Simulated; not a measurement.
# Cs3Bi2Br9: the band gap up the ladder of functionals

An exercise on one series of results from a longer session: the logs are not shown, and one member is left open.

The runs shown are made with an electronic-structure code. PAW datasets, plane waves. Computed at 0 K without zero-point motion; spin polarisation is off.

**The system as given**

The cell was relaxed beforehand with r2SCAN.

Space group P-3m1 (No. 164), trigonal; a = 8.040 Å, c = 9.937 Å in the conventional setting, 39.73 Å³ an atom. Near Cs stand 12 Br at 3.98–4.08 Å; near Cs stand 12 Br at 4.02–4.08 Å; near Bi stand 6 Br at 2.74–2.99 Å; near Br stand 1 Bi at 2.74 Å and 4 Cs at 3.98–4.08 Å; near Br stand 2 Bi at 2.99 Å and 4 Cs at 4.02–4.08 Å.

Coordinates:

```cif
data_structure
_symmetry_space_group_name_H-M 'P-3m1'
_symmetry_Int_Tables_number 164
_cell_length_a 8.0397
_cell_length_b 8.0397
_cell_length_c 9.9370
_cell_angle_alpha 90.000
_cell_angle_beta 90.000
_cell_angle_gamma 120.000
_cell_volume 556.25
loop_
_atom_site_label
_atom_site_type_symbol
_atom_site_symmetry_multiplicity
_atom_site_Wyckoff_symbol
_atom_site_fract_x
_atom_site_fract_y
_atom_site_fract_z
_atom_site_occupancy
Cs1 Cs 2 d 0.33333 0.66667 0.33709 1
Cs2 Cs 1 a 0.00000 0.00000 0.00000 1
Bi1 Bi 2 d 0.33333 0.66667 0.81027 1
Br1 Br 6 i 0.16725 0.33451 0.66249 1
Br2 Br 3 e 0.50000 0.50000 0.00000 1
```

Set-up of the first run:

The input, input.yaml:

```yaml
crystal:
  lattice:
    - [8.0397308549, 0.0, 0.0]
    - [-4.0198654275, 6.96261116, 0.0]
    - [0.0, 0.0, 9.9369819324]
  atoms:
    - { symbol: Cs, position: [0.3333333333, 0.6666666667, 0.3370874121] }
    - { symbol: Cs, position: [0.6666666667, 0.3333333333, 0.6629125879] }
    - { symbol: Cs, position: [0.0, 0.0, 0.0] }
    - { symbol: Bi, position: [0.3333333333, 0.6666666667, 0.8102722013] }
    - { symbol: Bi, position: [0.6666666667, 0.3333333333, 0.1897277987] }
    - { symbol: Br, position: [0.1672525333, 0.3345050666, 0.6624908034] }
    - { symbol: Br, position: [0.6654949334, 0.8327474667, 0.6624908034] }
    - { symbol: Br, position: [0.1672525333, 0.8327474667, 0.6624908034] }
    - { symbol: Br, position: [0.8327474667, 0.6654949334, 0.3375091966] }
    - { symbol: Br, position: [0.8327474667, 0.1672525333, 0.3375091966] }
    - { symbol: Br, position: [0.5, 0.5, 0.0] }
    - { symbol: Br, position: [0.5, 0.0, 0.0] }
    - { symbol: Br, position: [0.0, 0.5, 0.0] }
    - { symbol: Br, position: [0.3345050666, 0.1672525333, 0.3375091966] }
kpoints:
  mp_grid: { grid: [6, 6, 4] }
  band_path:
    path:
      - [[0.0, 0.0, 0.0], [0.5, -1.455116817787e-17, -6.185286018307e-34], [0.3333333333333, 0.3333333333333, -1.28855310624e-33], [0.0, 0.0, 0.0], [3.784108151789e-52, 3.500373575384e-50, 0.5], [0.5, -1.455116817787e-17, 0.5], [0.3333333333333, 0.3333333333333, 0.5], [3.784108151789e-52, 3.500373575384e-50, 0.5]]
      - [[0.5, -1.455116817787e-17, 0.5], [0.5, -1.455116817787e-17, -6.185286018307e-34]]
      - [[0.3333333333333, 0.3333333333333, 0.5], [0.3333333333333, 0.3333333333333, -1.28855310624e-33]]
    npoints: 10
hamiltonian:
  xc: pbe
scf:
  occupations: { method: fermi_dirac, width: 0.02 }
  n_extra_bands: 7
output:
  forces: true
  stress: true
  eigenvalues: true
```

Steps of the session up to this table: Band structure with PBE; r2SCAN; HSE06; PBE+SOC at the same geometry; PBE0 at the same geometry.

One table of the session follows, with a row left open; its other results are not shown here.

| level | gap (eV) |
| --- | --- |
| PBE | 2.54 |
| r2SCAN | 2.88 |
| HSE06 | 3.23 |
| PBE+SOC | ? |
| PBE0 | 3.88 |

Estimate the missing values for PBE+SOC.

**Answer.** gap (eV): 1.71. In the column «gap (eV)» it is the lowest.

Meshes: PBE 6×6×4, r2SCAN 6×6×4, HSE06 3×3×2, PBE+SOC 6×6×4, PBE0 3×3×2

Limits of these values: Warnings in the runs' records: stress scf threshold loose, stress exchange threshold loose.

Run times: 5 timed runs behind this (inputs of 14 atoms) took 9.8 s to 2.1 min of wall time each (median 27 s), on one NVIDIA H100 GPU, with 2 threads of AMD EPYC 7R13 (Zen 3). Of these: r2SCAN single point, 9.8 s; PBE band structure, 21 s; HSE06 single point, 88 s; PBE0 single point, 2.1 min. This isn't a like-for-like benchmark. The hosts were shared with other jobs. The program was a development build.
